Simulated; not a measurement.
# ScCuO2: single point with PBE

ScCuO2:

```
CELL_PARAMETERS angstrom
1.54344 0.89111 5.69633
-1.54344 0.89111 5.69633
0.00000 -1.78221 5.69633
ATOMIC_POSITIONS crystal
Cu 0.00000 0.00000 0.00000
Sc 0.50000 0.50000 0.50000
O 0.89480 0.89480 0.89480
O 0.10520 0.10520 0.10520
```

The cell isn't the ideal one: strained by -4 %.

- Program: an electronic-structure code
- Task: single point
- Functional: PBE
- Potentials or basis: built-in PAW
- Cutoff: 420 eV (not typed: the program's choice for these potentials)
- k mesh: 7 × 7 × 7
- Occupations: fermi-dirac, width 0.05 eV
- Spin: no spin polarisation

| Item | Value |
| --- | --- |
| Pressure | 15.4 GPa |
| Largest force | 0.216 eV/Å |
| Band gap on the k mesh | 2.18 eV, indirect (least direct gap 2.33 eV) |

Forces on the atoms (eV/Å):
```
Cu   0.000  0.000  0.000
Sc   0.000  0.000  0.000
O    0.000  0.000 -0.216
O    0.000  0.000  0.216
```

Stress tensor (GPa, compression positive):
```
16.08  0.00  0.00
 0.00 16.08  0.00
 0.00  0.00 14.05
```

Levels at points of the mesh, in eV from the valence-band top:
```csv
k point,band 17,band 18,band 19,band 20,band 21,band 22,band 23,band 24,band 25,band 26
"(0.00, 0.00, 0.00)",-2.24,-1.46,-1.46,-1.03,-1.03,2.49,3.58,3.58,4.60,6.82
```

Wall time 3 s on 2 threads of Arm Neoverse V1 (shared host), peak memory 0.35 GiB.

Caveat: odd divisions of the mesh miss points on the zone boundary, where band edges often lie, so the gap on the mesh can be too wide; the pressure holds a Pulay correction of +0.5 GPa for the finite cutoff. A k mesh can miss the band edges.
